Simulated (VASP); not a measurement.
A run of VASP 6.6.1:

Contents of INCAR:

```
PREC = Accurate ; ENCUT = 520
EDIFF = 1E-6 ; ISMEAR = 1
SIGMA = 0.175 ; LREAL = False
LASPH = True ; NELM = 100
ALGO = Normal ; ISIF = 2
LWAVE = False ; LCHARG = False
GGA = CA ; NBANDS = 35
```

File KPOINTS:

```
regular mesh
0
Gamma
  8 8 1
```

The input POSCAR:

```
MoSe2
1.0
    3.3861984189      0.0000000000      0.0000000000
   -1.6930986996      2.9325339289      0.0000000000
    0.0000000000      0.0000000000     23.3428191713
Mo Se
2 4
Direct
    0.6666666667      0.3333333333      0.1480370000
    0.3333333333      0.6666666667      0.8519630000
    0.3333333333      0.6666666667      0.2202380000
    0.6666666667      0.3333333333      0.9242390000
    0.3333333333      0.6666666667      0.0757610000
    0.6666666667      0.3333333333      0.7797620000
```

Potentials or basis: VASP PAW LDA potentials, release 64 (Mo_sv, Se).

Command:

```sh
$ cat potpaw_LDA.64/Mo_sv/POTCAR potpaw_LDA.64/Se/POTCAR > POTCAR
$ mpirun -np 1 vasp_std > vasp.out
```

Hardware: 1 thread of Intel(R) Xeon(R) Platinum 8488C (Sapphire Rapids), on a shared host.

**Question.** Estimate the wall time of this run.

**Answer.** Run time: 110 s on 1 thread of Intel(R) Xeon(R) Platinum 8488C (Sapphire Rapids) (shared host), peak memory 0.31 GiB. Counts: scf iterations 22, k points 10.
